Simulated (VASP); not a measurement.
# Sr3SnO (Pm-3m) in VASP: further runs, part 2 of 3

VASP 6.6.1. Earlier steps stand in the parts before.

### Step 3. Relaxation of cell and atoms, AM05

Input file INCAR:

```
PREC     = Accurate       # precision mode
ENCUT    = 600            # plane-wave cutoff, eV
EDIFF    = 1E-6           # SCF threshold, eV
ISMEAR   = -1             # smearing method
SIGMA    = 0.05           # smearing width, eV
LREAL    = False          # projectors in reciprocal space
LASPH    = True           # aspherical terms in the spheres
NELM     = 80             # most SCF steps
ALGO     = Fast           # electronic algorithm
ISIF     = 3              # what is computed and relaxed
LWAVE    = False          # write WAVECAR
LCHARG   = False          # write CHGCAR
GGA      = AM             # functional
IBRION   = 2              # ionic algorithm
NSW      = 60             # ionic steps
EDIFFG   = -0.01          # ionic threshold
```

Input file KPOINTS:

```
regular mesh
0
Gamma
  5 5 5
```

Input file POSCAR:

```
Sr3SnO
1.0
    5.1200000000      0.0000000000      0.0000000000
    0.0000000000      5.1200000000      0.0000000000
    0.0000000000      0.0000000000      5.1200000000
Sn Sr O
1 3 1
Direct
    0.0000000000      0.0000000000      0.0000000000
    0.5000000000      0.5000000000      0.0000000000
    0.5000000000      0.0000000000      0.5000000000
    0.0000000000      0.5000000000      0.5000000000
    0.5000000000      0.5000000000      0.5000000000
```

Potentials or basis: VASP PAW PBE potentials, release 64 (Sn_d, Sr_sv, O).

Launch:

```sh
cat potpaw_PBE.64/Sn_d/POTCAR potpaw_PBE.64/Sr_sv/POTCAR potpaw_PBE.64/O/POTCAR > POTCAR
mpirun -np 1 vasp_std > vasp.out
```

OUTCAR:

```text
PREC = Accurate
   ENCUT = 600
   EDIFF = 1E-6
   ISMEAR = -1
   LREAL = False
   LASPH = True
   NELM = 80
   ISIF = 3
   GGA = AM
   IBRION = 2
   NSW = 60
   EDIFFG = -0.01

 ion  position               nearest neighbor table
   1  0.000  0.000  0.000-   2 3.62   3 3.62   4 3.62   3 3.62   4 3.62   2 3.62   4 3.62   4 3.62
                             2 3.62   3 3.62   3 3.62   2 3.62
   2  0.500  0.500  0.000-   5 2.56   5 2.56   4 3.62   1 3.62   3 3.62   4 3.62   3 3.62   1 3.62
                             3 3.62   3 3.62   1 3.62   4 3.62   4 3.62   1 3.62
   3  0.500  0.000  0.500-   5 2.56   5 2.56   4 3.62   1 3.62   1 3.62   2 3.62   2 3.62   4 3.62
                             2 3.62   2 3.62   1 3.62   4 3.62   1 3.62   4 3.62
   4  0.000  0.500  0.500-   5 2.56   5 2.56   3 3.62   1 3.62   1 3.62   2 3.62   1 3.62   3 3.62
                             1 3.62   2 3.62   3 3.62   2 3.62   2 3.62   3 3.62
   5  0.500  0.500  0.500-   2 2.56   3 2.56   4 2.56   2 2.56   3 2.56   4 2.56

  LATTYP: Found a simple cubic cell.
 ALAT       =     5.1200000000

  Lattice vectors:

 A1 = (   5.1200000000,   0.0000000000,   0.0000000000)
 A2 = (   0.0000000000,   5.1200000000,   0.0000000000)
 A3 = (   0.0000000000,   0.0000000000,   5.1200000000)

Analysis of symmetry for initial positions (statically):
=====================================================================
 Subroutine PRICEL returns:
 Original cell was already a primitive cell.

 Routine SETGRP: Setting up the symmetry group for a
 simple cubic supercell.

 Subroutine GETGRP returns: Found 48 space group operations
 (whereof 48 operations were pure point group operations)
 out of a pool of 48 trial point group operations.

The static configuration has the point symmetry O_h .

Analysis of symmetry for dynamics (positions and initial velocities):
=====================================================================
 Subroutine PRICEL returns:
 Original cell was already a primitive cell.
[... 178 lines left out ...]
 -----------------------------------------------------------------------------------
    total drift:                                0.000000     -0.000000     -0.000000

  FREE ENERGIE OF THE ION-ELECTRON SYSTEM (eV)
  ---------------------------------------------------
  free  energy   TOTEN  =       -21.6357614007 eV

  energy  without entropy=      -21.6330896578  energy(sigma->0) =      -21.63442553

--------------------------------------- Ionic step        2  -------------------------------------------

 number of electron      49.9999988 magnetization

 Free energy of the ion-electron system (eV)
  ---------------------------------------------------
  ext. energy  EPLUGINS =         0.00000000
  ---------------------------------------------------
  free energy    TOTEN  =       -21.63618916 eV

  energy without entropy =      -21.63351877  energy(sigma->0) =      -21.63485397

 E-fermi :   4.3959     XC(G=0):  -9.4440

 val. band max:        4.1727399714   @ k =   0.0000   0.0000   0.0000
 cond. band min:       4.4890477033   @ k =   0.0000   0.0000   0.0000
 fundamental gap:      0.3163077319
 Fermi energy:         4.3958608859

 k-point     1 :       0.0000    0.0000    0.0000
  band No.  band energies     occupation
      1     -31.4349      2.00000
      2     -31.3039      2.00000
      3     -31.3039      2.00000
      4     -16.0755      2.00000
      5     -16.0755      2.00000
      6     -16.0755      2.00000
[... 319 lines left out ...]
     29       7.0264      0.00000
     30       7.4637      0.00000

------------------------ aborting loop because EDIFF is reached ----------------------------------------

  FORCE on cell =-STRESS in cart. coord.  units (eV):
  Direction    XX          YY          ZZ          XY          YZ          ZX
  --------------------------------------------------------------------------------------
  -------------------------------------------------------------------------------------
  Total        0.0255403      0.0255403      0.0255403     -0.0000000     -0.0000000      0.0000000
  in kB        0.3058612      0.3058612      0.3058612     -0.0000000     -0.0000000      0.0000000
  external PRESSURE =       0.3058612 kB  Pullay stress =       0.0000000 kB

 VOLUME and BASIS-vectors are now :
 -----------------------------------------------------------------------------
  energy-cutoff  :      600.00
  volume of cell :      133.79
      direct lattice vectors                 reciprocal lattice vectors
     5.114509735  0.000000000  0.000000000     0.195522162  0.000000000 -0.000000000
    -0.000000000  5.114509735 -0.000000000    -0.000000000  0.195522162  0.000000000
     0.000000000  0.000000000  5.114509735    -0.000000000  0.000000000  0.195522162

 POSITION                                       TOTAL-FORCE (eV/Angst)
 -----------------------------------------------------------------------------------
      0.00000      0.00000      0.00000        -0.000000      0.000000      0.000000
      2.55725      2.55725      0.00000        -0.000000      0.000000      0.000000
      2.55725      0.00000      2.55725        -0.000000      0.000000      0.000000
     -0.00000      2.55725      2.55725         0.000000      0.000000      0.000000
      2.55725      2.55725      2.55725         0.000000      0.000000      0.000000
 -----------------------------------------------------------------------------------
    total drift:                                0.000000     -0.000000     -0.000000

  FREE ENERGIE OF THE ION-ELECTRON SYSTEM (eV)
  ---------------------------------------------------
  free  energy   TOTEN  =       -21.6361891640 eV

  energy  without entropy=      -21.6335187736  energy(sigma->0) =      -21.63485397

 reached required accuracy - stopping structural energy minimisation
```

OSZICAR:

```text
N       E                     dE             d eps       ncg     rms          rms(c)
DAV:   1     0.535533096967E+03    0.53553E+03   -0.25753E+04   600   0.198E+03
DAV:   2     0.428712101855E+02   -0.49266E+03   -0.47631E+03   670   0.516E+02
DAV:   3    -0.193551074248E+02   -0.62226E+02   -0.61181E+02   820   0.160E+02
[... 83 lines left out ...]
RMM:   5    -0.216361647916E+02   -0.18941E-04   -0.19708E-04   812   0.813E-02    0.672E-02
RMM:   6    -0.216361859013E+02   -0.21110E-04   -0.87690E-05   815   0.484E-02    0.195E-02
RMM:   7    -0.216361867050E+02   -0.80363E-06   -0.57954E-05   820   0.402E-02    0.454E-03
RMM:   8    -0.216361883210E+02   -0.16160E-05   -0.16572E-05   664   0.236E-02    0.502E-03
RMM:   9    -0.216361891640E+02   -0.84300E-06   -0.73012E-06   545   0.162E-02
   2 F= -.21636189E+02 E0= -.21634854E+02  d E =-.427763E-03
```

Wall time 11 min (1 thread of AMD EPYC, shared host); peak memory 0.27 GiB.

What came out:

| Item | Value |
| --- | --- |
| Free energy | -21.6362 eV |
| Relaxed volume | 26.76 Å³/atom |
| Relaxed cell | a = 5.115 Å, b = 5.115 Å, c = 5.115 Å, α = 90.00°, β = 90.00°, γ = 90.00° |
| Space group after relaxing (to 0.05 Å) | Pm-3m (No. 221) |
| Energy gained by relaxing | 0.1 meV/atom |
| Ionic steps | 2 |
| Pressure after relaxing | 0.0 GPa |
| Band gap on the k mesh | none (metal or under the smearing width) |

The path:
```
step  energy change (eV)  largest force (eV/Å)  pressure (GPa)  volume (Å³)
   1              0.0000                0.0000           -0.13       134.22
   2             -0.0004                0.0000            0.03       133.79
```

Final structure:
```xyz
5
Lattice="5.1145 0.0000 0.0000 0.0000 5.1145 0.0000 0.0000 0.0000 5.1145" Properties=species:S:1:pos:R:3 pbc="T T T"
Sn    0.0000    0.0000    0.0000
Sr    2.5573    2.5573    0.0000
Sr    2.5573    0.0000    2.5573
Sr    0.0000    2.5573    2.5573
O     2.5573    2.5573    2.5573
```

Caveat: the PAW data sets were made with another functional, which shifts forces and pressure a little.

### Step 4. Single point, PBE

Input file INCAR:

```
PREC = Accurate
ENCUT = 520
EDIFF = 1E-7
ISMEAR = 0
SIGMA = 0.011
LREAL = False
LASPH = True
NELM = 60
ALGO = Normal
ISIF = 2
LWAVE = False
LCHARG = False
GGA = PE
```

Input file KPOINTS:

```
Automatic mesh
0
Gamma
  5 5 5
```

POSCAR is that of step 3.

Launch:

```sh
cat potpaw_PBE.64/Sn_d/POTCAR potpaw_PBE.64/Sr_sv/POTCAR potpaw_PBE.64/O/POTCAR > POTCAR
mpirun -np 1 vasp_std > vasp.out
```

It took 40 s on 1 thread of Intel Xeon Platinum 8488C (Sapphire Rapids), shared host; peak memory 0.25 GiB.

Results (log left out):

```yaml
Free_energy: -21.2240 eV
Pressure: 1.6 GPa
Band_gap_on_the_k_mesh: none (metal or under the smearing width)
```

Levels at points of the mesh, in eV from the Fermi level:
```
           k point  band 21  band 22  band 23  band 24  band 25  band 26  band 27  band 28  band 29  band 30
(0.00, 0.00, 0.00)    -3.59    -3.59    -0.27    -0.27     0.00     0.00     0.00     0.50     0.50     0.50
```

[end of part 2 of 3]
